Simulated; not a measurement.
Runs of the program on Nb2AsC. It takes space group P6_3/mmc (No. 194, hexagonal). Conventional cell: a = 3.357 Å, b = 3.357 Å, c = 11.932 Å, α = 90.00°, β = 90.00°, γ = 120.00°. Around Nb (site symmetry 3m) lie 3 C at 2.24 Å. As (site symmetry -6m2) has 6 Nb at 2.68 Å as nearest neighbours. Around C (site symmetry -3m) lie 6 Nb at 2.24 Å. The cell comes from a database or a generator and needn't be the stable form of this composition.

```tsv
level	U	hubbard projectors	double counting	gap on the mesh (eV)	pressure (GPa)	largest force (eV/Å)
PBEsol+U	Nb d U = 2 eV	ortho-atomic (the default)	fll (the default)	none	-7.1	0.40
PBEsol	-	-	-	none	(c)	(a)
PBEsol+U	Nb d U = 5 eV	ortho-atomic (the default)	fll (the default)	none	-5.5	0.46
PBEsol+U	Nb d U = 1 eV	ortho-atomic (the default)	fll (the default)	none	-7.5	0.38
PBEsol+U	Nb d U = 4 eV	ortho-atomic (the default)	fll (the default)	none	-6.1	0.44
PBEsol+U	Nb d U = 6 eV	ortho-atomic (the default)	fll (the default)	none	-4.7	0.48
PBEsol+U	Nb d U = 8 eV	ortho-atomic (the default)	fll (the default)	none	(b)	0.44
PBEsol+U	Nb d U = 3 eV	ortho-atomic (the default)	fll (the default)	none	-6.6	0.42
```

Alike in all rows: task band structure; potentials or basis built-in PAW; no spin polarisation; cell as given; k mesh 9 × 9 × 3; cutoff (eV) 420; smearing fermi-dirac 0.05 eV.

Q: Estimate the missing entries.

A: (a) 0.36; (b) -2.3; (c) -7.9.

Caveats: the PAW data sets come from PBE, with cores solved anew for the run's functional, which leaves a small shift of forces and pressure; U without spin polarisation on a metal has little footing (some runs); the U is typed as a test and isn't derived for this compound (some runs).

A k mesh can miss the band edges, and the runs leave out spin-orbit coupling on As, Nb.

A gap of «none» marks a metal or a gap under the smearing width.

Wall-clock times with 8 atoms in the input: PBEsol+U band structure (7 runs), 9.6 to 14 s each; PBEsol band structure, 12 s. They ran on 4 threads of Arm Neoverse V2. Launch command: `dft run input.yaml --threads 4 --pin off --max-ram 11264MiB --backend cpu --events-out ev --progress --plain --runs-dir out`. This isn't a like-for-like benchmark. The hosts were shared, and the program was a development build.
